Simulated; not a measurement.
**ZnCdSe2 under changes of volume**

One of the cells (25.676 Å³/atom); the others are scaled copies at fixed shape and fractional positions:

```
Cd Se Zn
1.0
     4.15045    0.00000    0.00000
     0.00000    4.15045    0.00000
     0.00000    0.00000    5.96197
Cd Se Zn
1 2 1
Direct
  0.00000 0.00000 0.00000
  0.50000 0.00000 0.27392
  0.00000 0.50000 0.72608
  0.50000 0.50000 0.50000
```

The cell comes from a database or a generator and needn't be the stable form of this composition.

```yaml
Program: an electronic-structure code
Functional: PBE
Potentials_or_basis: all-electron LAPW, scalar-relativistic
Cutoff: 304 eV (chosen from the basis error)
Basis_error_allowed: 0.001 eV/atom
k_mesh: 7 × 7 × 5
Occupations: fermi-dirac, width 0.05 eV
Spin: no spin polarisation
```

```csv
volume (Å³/atom),energy over the lowest point (meV/atom),pressure (GPa),gap on the mesh (eV),largest force (eV/Å)
24.135,?,?,?,?
24.649,23.01,4.3,0.90,0.009
25.162,11.45,2.9,0.84,0.022
25.676,4.04,1.7,0.78,0.033
26.189,0.35,0.6,0.73,0.044
26.703,0.00,-0.4,0.67,0.053
27.216,2.64,-1.3,0.62,0.061
```

Q: What does the run at 24.135 Å³/atom give?

A: Energy over the lowest point 39.21 meV/atom; pressure 5.8 GPa; gap on the mesh 0.96 eV; largest force 0.005 eV/Å.

Worked out: A Birch-Murnaghan fit of order 3 (a polynomial in V^(-2/3)) to the other rows has its minimum at 26.50 Å³/atom with B0 = V·E''(V) = 50 GPa and B' = 4.6 at fixed shape and positions, which overstates the stiffness. It gives 39.23 meV/atom at 24.135 Å³/atom, against the run's 39.21, and -dE/dV = 5.8 GPa, against 5.8. A straight line through the other rows of the gap, of slope -2.83 eV per unit of ln V (its deformation potential), extrapolates to 0.96 eV, against the run's 0.96.

Energies are extrapolated to zero smearing.

Spin-orbit coupling on Cd, Se is left out.

The runs don't all hold the same shells in valence.

Timing: 7 timed runs behind this (PBE single point; inputs of 4 atoms) took 35 to 46 s of wall time each (median 41 s), on 2 threads of AMD EPYC 7R43 (Zen 3). Launch command: `dft run input.yaml --threads 2 --pin off --max-ram 6144MiB --backend cpu --events-out ev --progress --plain --runs-dir out`. The hosts were shared, and the program was a development build.
